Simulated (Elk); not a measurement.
# Se in Elk: tuning threads

Crystal: Se.

```xyz
3
Lattice="4.3552 0.0000 0.0000 -2.1776 3.7717 0.0000 0.0000 0.0000 4.9494" Properties=species:S:1:pos:R:3 pbc="T T T"
Se    1.7050    2.9532    2.4747
Se   -0.4725    0.8185    4.1245
Se    0.9451    0.0000    0.8249
```

```yaml
Program: Elk 11.2.3 (patched build)
Task: tuning run
Functional: PBE
Potentials_or_basis: APW+lo
rgkmax: 8
k_mesh: 7 × 7 × 6
Occupations: fermi-dirac, width 0.05 eV
Spin: no spin polarisation
```

These are the settings of the first run; the series varies threads, with any setting tied to it.

Hardware: Arm Neoverse N1.

```tsv
threads	energy less the last converged row (meV/atom)	SCF cycles	wall time (s)	peak memory (GiB)
56	0.00	16	27	1.8
32	0.00	16	26	1.1
16	0.00	16	45	0.63
8	0.00	16	84	0.39
4	0.00	16	160	0.28
2	0.00	16	310	0.21
1	timed out after 400 s	-	-	-
```

Fastest here: 32 (26 s), level within noise with 56; slowest of those that converged: 2 (310 s). These are single runs, one after another on one machine, so differences under about a fifth mean little.

Caveat: some core charge leaks from the spheres.
